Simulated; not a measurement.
# Rb-87 NMR of the central transition in Rb2H4Pd

Cell: a Materials Project structure (computed, not necessarily an observed phase), atoms as given.

```cif
data_Rb2H4Pd
_symmetry_space_group_name_H-M 'P4_2/mnm'
_symmetry_Int_Tables_number 136
_cell_length_a 5.8662
_cell_length_b 5.8662
_cell_length_c 8.5709
_cell_angle_alpha 90.000
_cell_angle_beta 90.000
_cell_angle_gamma 90.000
loop_
_atom_site_label
_atom_site_type_symbol
_atom_site_symmetry_multiplicity
_atom_site_Wyckoff_symbol
_atom_site_fract_x
_atom_site_fract_y
_atom_site_fract_z
Rb Rb 4 d 0.0000 0.5000 0.2500
H5 H 4 e 0.5000 0.5000 0.3078
H9 H 4 f 0.3012 0.6988 0.5000
Pd Pd 2 a 0.5000 0.5000 0.5000
```

One atom of each set is listed.

Level of theory: DFT, r2SCAN, plane waves and PAW, scalar-relativistic, 500 eV cutoff, Γ-centred 5×5×4 k-points, Fermi–Dirac smearing 0.05 eV.

Rb-87 has I = 3/2 and Q = 133.5 mb (Pyykkö 2018); at 14.1 T its Larmor frequency is ν₀ = 197.1 MHz. Only the quadrupole interaction is simulated: positions count from each site's isotropic chemical shift, and J coupling is left out, as are shift anisotropy and dipolar coupling, which fast spinning averages.

Simulated pattern of one Rb site (fast magic-angle spinning, Gaussian broadening 0.2 kHz):

```
offset (kHz)  height
      -11.41       0
      -10.96       4
      -10.51       6
      -10.06       6
       -9.61       7
       -9.16       7
       -8.71       7
       -8.26       7
       -7.81       8
       -7.36       8
       -6.91      86
       -6.46      74
       -6.01      54
       -5.56      48
       -5.11      45
       -4.66      44
       -4.21      44
       -3.76      46
       -3.31      49
       -2.86      55
       -2.41      66
       -1.96     100
       -1.51      93
       -1.06       0
```

**Question.** Which |C_Q| and η does the pattern imply?

**Answer.** The pattern spans 9.45 kHz before broadening and its centre of gravity is at -4.41 kHz, which fixes P_Q; the places of the horns and steps fix η. That gives P_Q = 5.90 MHz, |C_Q| = 5.90 MHz and η = 0.00. The sign of C_Q can't be read from the pattern.

An axis of threefold or higher order runs through Rb, so V_zz lies along it and η is zero.

Without spin–orbit coupling (the program notes it for Rb) the gradients can shift by some per cent, and by up to a factor of two, as the program warns.

Time and hardware: the run behind this (14 atoms in its input) took 50 s of wall time on one thread of Arm Neoverse V1. Launch command: `dft run input.yaml --threads 1 --pin off --max-ram 2560MiB --backend cpu --events-out ev --progress --plain --runs-dir out`. The host was shared, and the program was a development build.
